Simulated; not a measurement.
Defect calculation, host BP

These are results of DFT PBE, scalar-relativistic, plane waves, PAW, not measurements. (420 eV cutoff, 2×2×2 k-mesh, shifted by half a step, Gaussian smearing of 0.01 eV, collinear spin in charge +1, -1 alone)

Host crystal, relaxed:

```cif
data_structure
_symmetry_space_group_name_H-M 'P 1'
_symmetry_Int_Tables_number 1
_cell_length_a 3.2161
_cell_length_b 3.2161
_cell_length_c 3.2161
_cell_angle_alpha 60.000
_cell_angle_beta 60.000
_cell_angle_gamma 60.000
_cell_volume 23.52
loop_
_atom_site_label
_atom_site_type_symbol
_atom_site_fract_x
_atom_site_fract_y
_atom_site_fract_z
_atom_site_occupancy
B1 B 0.00000 0.00000 0.00000 1
P1 P 0.25000 0.25000 0.25000 1
```

Supercell of 32 atoms, rows in host cell vectors: 3 -1 -1; -1 3 -1; -1 -1 3. Atoms relax at the host's cell, keeping the symmetry that the supercell leaves at the site. The cell is small, so energies carry finite-size errors of tenths of an eV. The host's Kohn–Sham gap is 1.25 eV. Atoms are taken from and returned to the elements' standard states. Charged cells are corrected for image charges with the computed static dielectric tensor (mean 9.3) and aligned with the host's potential at far atoms (alignment terms reach 0.52 eV; the program doubts the alignment in some charges, where it is up to 0.52 eV). No band-filling term is added, and the Fermi level counts from the host's valence band top.

The defect is a foreign atom on a B site at (0.000, 0.000, 0.000) of the host cell.

| charge | E_f at the valence band top (eV) | over the neutral state (eV) | moment (μB) | largest move (Å) | atoms near the site |
| --- | --- | --- | --- | --- | --- |
| +1 | 3.07 | 1.02 | 0.50 | 0.26 | 4 P at 2.23 Å |
| 0 | 2.06 | 0.00 | 0.00 | 0.24 | 4 P at 2.21 Å |
| -1 | 3.29 | 1.24 | 0.50 | 0.24 | 4 P at 2.21 Å |

Among the charges computed the stable one is 0 at the valence band top, changing to -1 at 1.24 eV. In charge +1 the extra carrier would gain by moving to a band edge of the host, so it isn't bound in the gap. In charge +1, -1 the cell has partly filled bands: a level of the defect may be part filled, the carrier may sit in the host's bands, or levels may cross between the k points, so transitions that involve it are doubtful. Without the alignment that the program doubts, the level (0/-1) would lie at 1.76 eV, outside the gap, so these runs don't decide whether the defect changes charge there. Fractional moments come from partly filled bands of the small cell.

(1) Which element is it? Judge by the nearest distance in charge 0 and covalent radii.
A. Hf
B. Rb
C. Mn
D. Al
E. Au

## Answers

(1) D. The nearest neighbour is P at 2.21 Å, and the summed covalent radii with P are 2.28 Å for Al, 2.43 Å for Au, 2.82 Å for Hf, 2.46 Å for Mn, 3.27 Å for Rb, so Al fits best. Bonds can miss such sums by a tenth of an ångström or more.

Timing: 7 of the runs behind this needed 0.82 to 16 s of wall time each (median 5.6 s), on 1 to 8 threads of Arm Neoverse V2 (where recorded). Among them: PBE single point, 1.7 s on 4 threads; PBE relaxation (3 runs), 11 to 16 s each on 4 threads. Launch command of the longest: `dft run input.yaml --threads 4 --pin off --max-ram 6144MiB --backend cpu --events-out ev --progress --plain --runs-dir out`. This isn't a like-for-like benchmark. Some machines were shared, and the program was a development build.
